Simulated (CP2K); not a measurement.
# EuMn2P2 (P-3m1) in CP2K: a series of runs, part 2 of 2

CP2K 2026.2.

## Step 3: Band structure, r2SCAN, collinear spin, ferromagnetic start

The input, eumn2p2_bands.inp:

```
&GLOBAL
  PROJECT eumn2p2_bands
  RUN_TYPE ENERGY_FORCE
  PRINT_LEVEL LOW
&END GLOBAL
&FORCE_EVAL
  METHOD QS
  STRESS_TENSOR ANALYTICAL
  &DFT
    BASIS_SET_FILE_NAME BASIS_MOLOPT_UCL
    BASIS_SET_FILE_NAME BASIS_MOLOPT
    BASIS_SET_FILE_NAME BASIS_MOLOPT_UZH
    POTENTIAL_FILE_NAME POTENTIAL_UZH
    UKS T
    MULTIPLICITY 16
    &MGRID
      CUTOFF 750
      REL_CUTOFF 60
      NGRIDS 5
    &END MGRID
    &QS
      METHOD GPW
      EPS_DEFAULT 1.0E-9
    &END QS
    &KPOINTS
      SCHEME MONKHORST-PACK 8 8 4
      GAMMA_CENTERED T
      SYMMETRY T
      SYMMETRY_BACKEND SPGLIB
    &END KPOINTS
    &SCF
      SCF_GUESS ATOMIC
      EPS_SCF 1.0E-6
      MAX_SCF 150
      ADDED_MOS 27 42
      CHOLESKY OFF
      EPS_EIGVAL 1.0E-7
      &DIAGONALIZATION ON
        ALGORITHM STANDARD
      &END DIAGONALIZATION
      &MIXING ON
        METHOD PULAY_MIXING
        ALPHA 0.4
        BETA 1.5
        NBUFFER 6
      &END MIXING
      &SMEAR ON
        METHOD FERMI_DIRAC
        ELECTRONIC_TEMPERATURE 1160.45
      &END SMEAR
    &END SCF
    &XC
      &XC_FUNCTIONAL
        &MGGA_X_R2SCAN
        &END MGGA_X_R2SCAN
        &MGGA_C_R2SCAN
        &END MGGA_C_R2SCAN
      &END XC_FUNCTIONAL
    &END XC
    &PRINT
      &KPOINTS ON
      &END KPOINTS
      &MULLIKEN ON
      &END MULLIKEN
      &MO ON
        ENERGIES T
        OCCUPATION_NUMBERS T
        &EACH
          QS_SCF 0
        &END EACH
        ADD_LAST NUMERIC
      &END MO
      &BAND_STRUCTURE
        FILE_NAME bands.bs
        ADDED_MOS 2
        &KPOINT_SET
          UNITS B_VECTOR
          NPOINTS 8
          SPECIAL_POINT GAMMA 0.00000000 0.00000000 0.00000000
          SPECIAL_POINT M 0.50000000 0.00000000 0.00000000
          SPECIAL_POINT K 0.33333333 0.33333333 0.00000000
          SPECIAL_POINT GAMMA 0.00000000 0.00000000 0.00000000
          SPECIAL_POINT A 0.00000000 0.00000000 0.50000000
          SPECIAL_POINT L 0.50000000 0.00000000 0.50000000
          SPECIAL_POINT H 0.33333333 0.33333333 0.50000000
          SPECIAL_POINT A 0.00000000 0.00000000 0.50000000
        &END KPOINT_SET
        &KPOINT_SET
          UNITS B_VECTOR
          NPOINTS 8
          SPECIAL_POINT L 0.50000000 0.00000000 0.50000000
          SPECIAL_POINT M 0.50000000 0.00000000 0.00000000
        &END KPOINT_SET
        &KPOINT_SET
          UNITS B_VECTOR
          NPOINTS 8
          SPECIAL_POINT K 0.33333333 0.33333333 0.00000000
          SPECIAL_POINT H 0.33333333 0.33333333 0.50000000
        &END KPOINT_SET
      &END BAND_STRUCTURE
    &END PRINT
  &END DFT
  &SUBSYS
    &CELL
      ABC 4.1430000000 4.1430000000 7.0340000000
      ALPHA_BETA_GAMMA 90.0000000000 90.0000000000 119.9999999999
      PERIODIC XYZ
    &END CELL
    &COORD
      SCALED
      Eu  0.0000000000 0.0000000000 0.0000000000
      Mn  0.6666666667 0.3333333333 0.3800000000
      Mn  0.3333333333 0.6666666667 0.6200000000
      P   0.6666666667 0.3333333333 0.7400000000
      P   0.3333333333 0.6666666667 0.2600000000
    &END COORD
    &KIND Eu
      BASIS_SET DZVP-MOLOPT-SR-GTH-q17
      POTENTIAL GTH-SCAN-q17
      MAGNETIZATION 7.0
    &END KIND
    &KIND Mn
      BASIS_SET DZVP-MOLOPT-SR-GTH-q15
      POTENTIAL GTH-SCAN-q15
      MAGNETIZATION 4.0
    &END KIND
    &KIND P
      BASIS_SET DZVP-MOLOPT-SCAN-GTH-q5
      POTENTIAL GTH-SCAN-q5
    &END KIND
    &PRINT
      &ATOMIC_COORDINATES ON
      &END ATOMIC_COORDINATES
      &CELL ON
      &END CELL
      &SYMMETRY ON
      &END SYMMETRY
    &END PRINT
  &END SUBSYS
  &PRINT
    &FORCES ON
    &END FORCES
    &STRESS_TENSOR ON
    &END STRESS_TENSOR
  &END PRINT
&END FORCE_EVAL
```

Potentials or basis: POTENTIAL_UZH Eu GTH-SCAN-q17, Mn GTH-SCAN-q15, P GTH-SCAN-q5; DZVP-MOLOPT-SR-GTH, DZVP-MOLOPT-SCAN-GTH basis.

Run with:

```bash
OMP_NUM_THREADS=1 mpirun -n 4 cp2k.psmp -i eumn2p2_bands.inp -o eumn2p2_bands.out
```

It converged, with:

* Free energy: -8510.5656 eV
* Pressure: 2.3 GPa
* Largest force: 0.356 eV/Å
* Band gap on the k mesh: none (metal or under the smearing width)
* Net moment: 16.63 μB per cell
* Absolute moment: 16.82 μB per cell
* Site moments: Eu +7.29; Mn +4.76; P -0.09 μB
* Mulliken charges: Eu +0.51; Mn +0.52; P -0.78 e

Forces in eV/Å, atoms in the order of the input:
```
Eu   0.000  0.000  0.000
Mn   0.000  0.000 -0.334
Mn   0.000  0.000  0.334
P    0.000  0.000 -0.356
P    0.000  0.000  0.356
```

Stress tensor (GPa, compression positive):
```
2.38 0.00 0.00
0.00 2.38 0.00
0.00 0.00 2.03
```

Levels at the corners of the path, in eV from the Fermi level:
Spin up:
```
point  band 34  band 35  band 36  band 37  band 38  band 39  band 40  band 41
    Γ    -0.75     0.52     0.66     0.66     1.31     2.09     2.47     2.68
    M    -0.77    -0.75    -0.66    -0.60     1.40     3.60     3.81     5.17
    K    -0.77    -0.73    -0.73    -0.69     3.33     3.59     3.59     3.82
    Γ    -0.75     0.52     0.66     0.66     1.31     2.09     2.47     2.68
    A    -0.75    -0.71     0.06     0.06     1.81     2.71     2.71     2.98
    L    -0.76    -0.71    -0.28    -0.15     1.04     2.92     3.24     4.11
    H    -0.76    -0.72    -0.72    -0.71     2.65     2.65     3.98     5.08
    A    -0.75    -0.71     0.06     0.06     1.81     2.71     2.71     2.98
    L    -0.76    -0.71    -0.28    -0.15     1.04     2.92     3.24     4.11
    M    -0.77    -0.75    -0.66    -0.60     1.40     3.60     3.81     5.17
    K    -0.77    -0.73    -0.73    -0.69     3.33     3.59     3.59     3.82
    H    -0.76    -0.72    -0.72    -0.71     2.65     2.65     3.98     5.08
```
Spin down:
```csv
point,band 16,band 17,band 18,band 19,band 20,band 21,band 22,band 23,band 24,band 25
Γ,-2.84,-2.84,-2.62,-2.62,-2.49,0.65,0.65,1.70,2.34,2.34
M,-4.24,-3.28,-2.90,-2.81,-2.54,-0.40,0.86,0.90,1.47,1.66
K,-4.44,-4.20,-3.02,-2.75,-2.75,0.10,0.77,1.15,1.15,1.91
Γ,-2.84,-2.84,-2.62,-2.62,-2.49,0.65,0.65,1.70,2.34,2.34
A,-3.64,-2.98,-2.98,-2.45,-2.45,1.02,1.02,1.68,1.68,1.79
L,-4.57,-3.15,-2.94,-2.59,-2.49,0.34,0.56,0.74,1.20,1.77
H,-4.31,-3.77,-3.56,-2.87,-2.87,0.25,0.87,0.87,0.93,1.64
A,-3.64,-2.98,-2.98,-2.45,-2.45,1.02,1.02,1.68,1.68,1.79
L,-4.57,-3.15,-2.94,-2.59,-2.49,0.34,0.56,0.74,1.20,1.77
M,-4.24,-3.28,-2.90,-2.81,-2.54,-0.40,0.86,0.90,1.47,1.66
K,-4.44,-4.20,-3.02,-2.75,-2.75,0.10,0.77,1.15,1.15,1.91
H,-4.31,-3.77,-3.56,-2.87,-2.87,0.25,0.87,0.87,0.93,1.64
```

Caveat: Mulliken charges move with the basis; spin-orbit coupling is left out, which moves the levels of the heavy elements; the basis of atomic orbitals isn't converged, which shifts pressures, moduli and gaps; without U or exact exchange the f levels are misplaced, which can shift volumes; only a ferromagnetic start was run, and an antiferromagnetic order may lie lower in energy. The state reached can hang on the start; a lower one may exist.

## Step 4: How close it comes

Step 2. A measured gap of EuMn2P2 is 0.2 eV (from transport; “Magnetic phase crossover in strongly correlated EuMn2P2”, 2022, arxiv:2209.01707); the calculated 0.00 eV misses it by -0.20 eV. Spin-orbit coupling on Eu is left out. The value is that of PBEsol in an atomic basis (GTH_POTENTIALS Eu GTH-PBE-q17, Mn GTH-PBE-q15; POTENTIAL_UZH P GTH-PBE-q5; DZVP-MOLOPT-SR-GTH, DZVP-MOLOPT-PBE-GTH basis), whose error adds to the functional's, on a finite k mesh, which can miss the band edges, without temperature or zero-point motion. Semilocal functionals fall short of measured gaps as a rule. The run's magnetic order (collinear spin, ferromagnetic start) needn't be the measured crystal's.

Step 3. Against the measured gap of EuMn2P2, 0.2 eV (from transport; “Magnetic phase crossover in strongly correlated EuMn2P2”, 2022, arxiv:2209.01707), the calculated 0.00 eV is off by -0.20 eV. Spin-orbit coupling on Eu is left out. The value is that of r2SCAN in an atomic basis (POTENTIAL_UZH Eu GTH-SCAN-q17, Mn GTH-SCAN-q15, P GTH-SCAN-q5; DZVP-MOLOPT-SR-GTH, DZVP-MOLOPT-SCAN-GTH basis), whose error adds to the functional's, on a finite k mesh, which can miss the band edges, without temperature or zero-point motion. The run's magnetic order (collinear spin, ferromagnetic start) needn't be the measured crystal's.
